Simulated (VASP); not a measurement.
# CoO (Fm-3m) in VASP: band structure with PBE

Aim: the band structure of CoO with PBE.

All numbers are computed with VASP 6.6.1; they aren't measurements. Logs are shortened: lines on timing, memory, paths and dates and some standing lists are left out, and cuts for length are marked.

## (1) Starting point

The structure is cubic, space group Fm-3m (No. 225). Conventional cell: a = 4.100 Å, b = 4.100 Å, c = 4.100 Å, α = 90.00°, β = 90.00°, γ = 90.00°. Co (site symmetry m-3m) has 6 O at 2.05 Å as nearest neighbours. O (site symmetry m-3m) has 6 Co at 2.05 Å as nearest neighbours.

## (2) Band structure, PBE

The input, POSCAR:

```
CoO                                     
1.0
    0.0000000000      2.0502467954      2.0502467954
    2.0502467954      0.0000000000      2.0502467954
    2.0502467954      2.0502467954     -0.0000000000
  Co              O             
     1     1
Direct
     1.0000000000000000    0.0000000000000000    1.0000000000000000
     0.5000000000000000    0.5000000000000000    0.5000000000000000
```

The input, INCAR.step1:

```
ALGO = Normal ; EDIFF = 1E-7
ENCUT = 520 ; GGA = PE
ISIF = 2 ; ISMEAR = 0
LASPH = T ; LCHARG = T
LMAXMIX = 4 ; LREAL = F
LWAVE = F ; NBANDS = 14
NELM = 60 ; PREC = Accurate
SIGMA = 0.02
```

The input, KPOINTS.step1:

```
k-points
0
Gamma
  12 12 12
```

The input, INCAR.step2:

```
ALGO = Normal ; EDIFF = 1E-7
ENCUT = 520 ; GGA = PE
ICHARG = 11 ; ISIF = 2
ISMEAR = 0 ; LASPH = T
LCHARG = F ; LMAXMIX = 4
LREAL = F ; LWAVE = F
NBANDS = 14 ; NELM = 60
PREC = Accurate ; SIGMA = 0.05
```

The input, KPOINTS.step2:

```
path GXWKGLUWLK,UX
20
line-mode
reciprocal
 0.0000000000  0.0000000000  0.0000000000  G
 0.5000000000  0.0000000000  0.5000000000  X

 0.5000000000  0.0000000000  0.5000000000  X
 0.5000000000  0.2500000000  0.7500000000  W

 0.5000000000  0.2500000000  0.7500000000  W
 0.3750000000  0.3750000000  0.7500000000  K

 0.3750000000  0.3750000000  0.7500000000  K
 0.0000000000  0.0000000000  0.0000000000  G

 0.0000000000  0.0000000000  0.0000000000  G
 0.5000000000  0.5000000000  0.5000000000  L

 0.5000000000  0.5000000000  0.5000000000  L
 0.6250000000  0.2500000000  0.6250000000  U

 0.6250000000  0.2500000000  0.6250000000  U
 0.5000000000  0.2500000000  0.7500000000  W

 0.5000000000  0.2500000000  0.7500000000  W
 0.5000000000  0.5000000000  0.5000000000  L

 0.5000000000  0.5000000000  0.5000000000  L
 0.3750000000  0.3750000000  0.7500000000  K

 0.6250000000  0.2500000000  0.6250000000  U
 0.5000000000  0.0000000000  0.5000000000  X
```

Potentials or basis: VASP PAW PBE potentials, release 64 (Co, O).

Command:

```
$ cat potpaw_PBE.64/Co/POTCAR potpaw_PBE.64/O/POTCAR > POTCAR
$ cp INCAR.step1 INCAR
$ cp KPOINTS.step1 KPOINTS
$ mpirun -np 1 vasp_std > vasp.out
$ cp INCAR.step2 INCAR
$ cp KPOINTS.step2 KPOINTS
$ mpirun -np 1 vasp_std > vasp.out
```

OUTCAR:

```text
EDIFF = 1E-7
   ENCUT = 520
   GGA = PE
   ICHARG = 11
   ISIF = 2
   ISMEAR = 0
   LASPH = T
   LREAL = F
   NELM = 60
   PREC = Accurate

 ion  position               nearest neighbor table
   1  0.000  0.000  0.000-   2 2.05   2 2.05   2 2.05   2 2.05   2 2.05   2 2.05
   2  0.500  0.500  0.500-   1 2.05   1 2.05   1 2.05   1 2.05   1 2.05   1 2.05

  LATTYP: Found a face centered cubic cell.
 ALAT       =     4.1004935908

  Lattice vectors:

 A1 = (   0.0000000000,   2.0502467954,   2.0502467954)
 A2 = (   2.0502467954,   0.0000000000,   2.0502467954)
 A3 = (   2.0502467954,   2.0502467954,   0.0000000000)

Analysis of symmetry for initial positions (statically):
=====================================================================
 Subroutine PRICEL returns:
 Original cell was already a primitive cell.

 Routine SETGRP: Setting up the symmetry group for a
 face centered cubic supercell.

 Subroutine GETGRP returns: Found 48 space group operations
 (whereof 48 operations were pure point group operations)
 out of a pool of 48 trial point group operations.

The static configuration has the point symmetry O_h .

Analysis of symmetry for dynamics (positions and initial velocities):
=====================================================================
 Subroutine PRICEL returns:
 Original cell was already a primitive cell.

 Routine SETGRP: Setting up the symmetry group for a
 face centered cubic supercell.

 Subroutine GETGRP returns: Found 48 space group operations
 (whereof 48 operations were pure point group operations)
 out of a pool of 48 trial point group operations.

The dynamic configuration has the point symmetry O_h .

 Subroutine INISYM returns: Found 48 space group operations
 (whereof 48 operations are pure point group operations),
 and found     1 'primitive' translations

----------------------------------------------------------------------------------------

                                     Primitive cell

  volume of cell :      17.2365

  direct lattice vectors                    reciprocal lattice vectors
     0.000000000  2.050246795  2.050246795    -0.243873080  0.243873080  0.243873080
     2.050246795  0.000000000  2.050246795     0.243873080 -0.243873080  0.243873080
     2.050246795  2.050246795  0.000000000     0.243873080  0.243873080 -0.243873080

[... 79 lines left out ...]
   EDIFFG = 0.1E-05   stopping-criterion for IOM
   NSW    =      0    number of steps for IOM
   IBRION =     -1    ionic relax: 0-MD 1-quasi-New 2-CG
   NFREE  =      0    steps in history (QN), initial steepest desc. (CG)
   ISIF   =      2    stress and relaxation
   ISYM   =      2    0-nonsym 1-usesym 2-fastsym
   POTIM  = 0.5000    time-step for ionic-motion
   TEBEG  =    0.0;   TEEND  =   0.0 temperature during run
   PSTRESS=    0.0 pullay stress
   NELECT =      15.0000    total number of electrons
   NUPDOWN=      -1.0000    fix difference up-down
   EMIN   =  10.00;   EMAX   =-10.00  energy-range for DOS
   EFERMI =   0.00;   METHOD = LEGACY
   ISMEAR =     0;   SIGMA  =   0.05  broadening in eV -4-tet -1-fermi 0-gaus
   EFERMI_NEDOS =   21; number of points for ismear=-14 and -15
   IALGO  =     38    algorithm
   IMIX   =      4    mixing-type and parameters
     AMIX     =   0.40;   BMIX     =  1.00
     AMIX_MAG =   1.60;   BMIX_MAG =  1.00
  volume/ion in A,a.u.               =       8.62        58.16
  Fermi-wavevector in a.u.,A,eV,Ry     =   1.562988  2.953620 33.238121  2.442933
  Thomas-Fermi vector in A             =   2.665826
   LORBIT       =      0    0 simple, 1 ext, 2 COOP (PROOUT), +10 PAW based schemes
   GGA     = PE    functional components
   LHFCALC =     F    Hartree Fock is set to
   AEXX    =    0.0000 exact exchange contribution
   IVDW    =     0    specifies the selected vdW correction
   LEPSILON=     F    determine dielectric tensor
   LRPA    =     F    only Hartree local field effects (RPA)
 non-spin polarized calculation
 Gauss-broadening in eV      SIGMA  =   0.05
  energy-cutoff  :      520.00
  volume of cell :       17.24
 maximum number of plane-waves:       487
 NGX is ok and might be reduce to    24

 number of electron      15.0000002 magnetization

 Free energy of the ion-electron system (eV)
  ---------------------------------------------------
  ext. energy  EPLUGINS =         0.00000000
  ---------------------------------------------------
  free energy    TOTEN  =       -12.60981500 eV

  energy without entropy =      -12.60648682  energy(sigma->0) =      -12.60815091

 E-fermi :   9.2645     XC(G=0): -13.0905

 val. band max:        9.2625832923   @ k =   0.5329   0.2500   0.7171
 cond. band min:       9.2664796324   @ k =   0.1579   0.0000   0.1579
 fundamental gap:      0.0038963400
 Fermi energy:         9.2645302135

 k-point     1 :       0.0000    0.0000    0.0000
  band No.  band energies     occupation
      1     -11.9560      2.00000
      2       5.6329      2.00000
      3       5.6329      2.00000
      4       5.6329      2.00000
      5       7.7335      2.00000
      6       7.7335      2.00000
      7       7.7335      2.00000
      8       8.1971      2.00000
      9       8.1972      2.00000
     10      11.3809      0.00000
     11      26.8276      0.00000
     12      29.0131      0.00000
     13      29.0131      0.00000
     14      29.0131      0.00000
[... 377 lines left out ...]
      1     -10.4680      2.00000
      2       1.7205      2.00000
      3       4.2254      2.00000
      4       4.2381      2.00000
      5       6.5708      2.00000
      6       8.7909      2.00000
      7       9.1642      1.99547
      8       9.1730      1.99040
      9       9.4032      0.00009
     10      16.8502      0.00000
     11      20.0789      0.00000
     12      22.2261      0.00000
     13      26.7510      0.00000
     14      27.1184      0.00000

 [... further k-points ...]
[... 5 lines left out ...]
  --------------------------------------------------------------------------------------
  -------------------------------------------------------------------------------------
  Total       -3.2143952     -3.2143952     -3.2143952      0.0000000     -0.0000000      0.0000000
  in kB     -298.7868186   -298.7868186   -298.7868186      0.0000000     -0.0000000      0.0000000
  external PRESSURE =    -298.7868186 kB  Pullay stress =       0.0000000 kB

 VOLUME and BASIS-vectors are now :
 -----------------------------------------------------------------------------
  energy-cutoff  :      520.00
  volume of cell :       17.24
      direct lattice vectors                 reciprocal lattice vectors
     0.000000000  2.050246795  2.050246795    -0.243873080  0.243873080  0.243873080
     2.050246795  0.000000000  2.050246795     0.243873080 -0.243873080  0.243873080
     2.050246795  2.050246795  0.000000000     0.243873080  0.243873080 -0.243873080

 POSITION                                       TOTAL-FORCE (eV/Angst)
 -----------------------------------------------------------------------------------
      0.00000      0.00000      0.00000         0.000000     -0.000000     -0.000000
      2.05025      2.05025      2.05025         0.000000      0.000000      0.000000
 -----------------------------------------------------------------------------------
    total drift:                                0.000000     -0.000000     -0.000000

  FREE ENERGIE OF THE ION-ELECTRON SYSTEM (eV)
  ---------------------------------------------------
  free  energy   TOTEN  =       -12.6098149953 eV

  energy  without entropy=      -12.6064868177  energy(sigma->0) =      -12.60815091
```

OSZICAR.step1:

```text
N       E                     dE             d eps       ncg     rms          rms(c)
DAV:   1     0.752479562740E+02    0.75248E+02   -0.71162E+03  2088   0.128E+03
DAV:   2    -0.105154828149E+02   -0.85763E+02   -0.75403E+02  2244   0.257E+02
DAV:   3    -0.146715873963E+02   -0.41561E+01   -0.40535E+01  2268   0.634E+01
DAV:   4    -0.147215582456E+02   -0.49971E-01   -0.49921E-01  2304   0.656E+00
DAV:   5    -0.147230728818E+02   -0.15146E-02   -0.15146E-02  2346   0.120E+00    0.140E+01
DAV:   6    -0.139490768456E+02    0.77400E+00   -0.12859E+01  2068   0.637E+01    0.129E+01
DAV:   7    -0.127807031990E+02    0.11684E+01   -0.60865E+00  2046   0.508E+01    0.555E+00
DAV:   8    -0.127192400038E+02    0.61463E-01   -0.36232E-01  2304   0.999E+00    0.149E+00
DAV:   9    -0.127168988958E+02    0.23411E-02   -0.23094E-02  2278   0.216E+00    0.230E-01
DAV:  10    -0.127161774207E+02    0.72148E-03   -0.45196E-03  2352   0.130E+00    0.107E-01
DAV:  11    -0.127161271388E+02    0.50282E-04   -0.44890E-04  2816   0.302E-01    0.325E-02
DAV:  12    -0.127161225024E+02    0.46364E-05   -0.33893E-05  2382   0.951E-02    0.617E-03
DAV:  13    -0.127161228363E+02   -0.33392E-06   -0.20787E-06  2696   0.192E-02    0.167E-03
DAV:  14    -0.127161228532E+02   -0.16864E-07   -0.24252E-07  2102   0.838E-03
   1 F= -.12716123E+02 E0= -.12715886E+02  d E =-.473132E-03
```

Run time: 25 s. Hardware: 1 thread of Intel Xeon Platinum 8488C (Sapphire Rapids), shared host; peak memory 0.17 GiB.

What came out:

```yaml
Band_gap_along_the_path: none (metal or under the smearing width)
```

Levels at the corners of the path, in eV from the Fermi level:
| point | band 4 | band 5 | band 6 | band 7 | band 8 | band 9 | band 10 | band 11 | band 12 | band 13 |
| --- | --- | --- | --- | --- | --- | --- | --- | --- | --- | --- |
| Γ | -3.81 | -1.71 | -1.71 | -1.71 | -1.24 | -1.24 | 1.94 | 17.39 | 19.57 | 19.57 |
| X | -5.10 | -3.00 | -0.73 | -0.27 | -0.27 | -0.06 | 7.31 | 10.64 | 12.92 | 17.46 |
| X | -5.10 | -3.00 | -0.73 | -0.27 | -0.27 | -0.06 | 7.31 | 10.64 | 12.92 | 17.46 |
| W | -6.46 | -0.93 | -0.93 | -0.27 | -0.22 | 0.60 | 9.64 | 10.93 | 10.93 | 14.34 |
| W | -6.46 | -0.93 | -0.93 | -0.27 | -0.22 | 0.60 | 9.64 | 10.93 | 10.93 | 14.34 |
| K | -5.72 | -1.66 | -0.44 | -0.28 | 0.09 | 0.54 | 8.90 | 10.64 | 10.78 | 16.72 |
| K | -5.72 | -1.66 | -0.44 | -0.28 | 0.09 | 0.54 | 8.90 | 10.64 | 10.78 | 16.72 |
| Γ | -3.81 | -1.71 | -1.71 | -1.71 | -1.24 | -1.24 | 1.94 | 17.39 | 19.57 | 19.57 |
| Γ | -3.81 | -1.71 | -1.71 | -1.71 | -1.24 | -1.24 | 1.94 | 17.39 | 19.57 | 19.57 |
| L | -6.17 | -0.62 | -0.62 | -0.27 | 1.82 | 1.82 | 5.59 | 10.72 | 14.68 | 14.68 |
| L | -6.17 | -0.62 | -0.62 | -0.27 | 1.82 | 1.82 | 5.59 | 10.72 | 14.68 | 14.68 |
| U | -5.72 | -1.66 | -0.44 | -0.28 | 0.09 | 0.54 | 8.90 | 10.64 | 10.78 | 16.72 |
| U | -5.72 | -1.66 | -0.44 | -0.28 | 0.09 | 0.54 | 8.90 | 10.64 | 10.78 | 16.72 |
| W | -6.46 | -0.93 | -0.93 | -0.27 | -0.22 | 0.60 | 9.64 | 10.93 | 10.93 | 14.34 |
| W | -6.46 | -0.93 | -0.93 | -0.27 | -0.22 | 0.60 | 9.64 | 10.93 | 10.93 | 14.34 |
| L | -6.17 | -0.62 | -0.62 | -0.27 | 1.82 | 1.82 | 5.59 | 10.72 | 14.68 | 14.68 |
| L | -6.17 | -0.62 | -0.62 | -0.27 | 1.82 | 1.82 | 5.59 | 10.72 | 14.68 | 14.68 |
| K | -5.72 | -1.66 | -0.44 | -0.28 | 0.09 | 0.54 | 8.90 | 10.64 | 10.78 | 16.72 |
| U | -5.72 | -1.66 | -0.44 | -0.28 | 0.09 | 0.54 | 8.90 | 10.64 | 10.78 | 16.72 |
| X | -5.10 | -3.00 | -0.73 | -0.27 | -0.27 | -0.06 | 7.31 | 10.64 | 12.92 | 17.46 |

Caveat: the log is that of the step along the path at fixed density, whose energy, stress, charges and moments have no meaning; an odd number of electrons without spin polarisation forces a metal; a magnetic or distorted state may lie lower; the run has no spin polarisation; semilocal functionals often make such compounds metallic where correlation or magnetic order opens a gap, which also shifts bond lengths. Spin polarisation is off, so any magnetic state and its effect on volume and gap are missing.
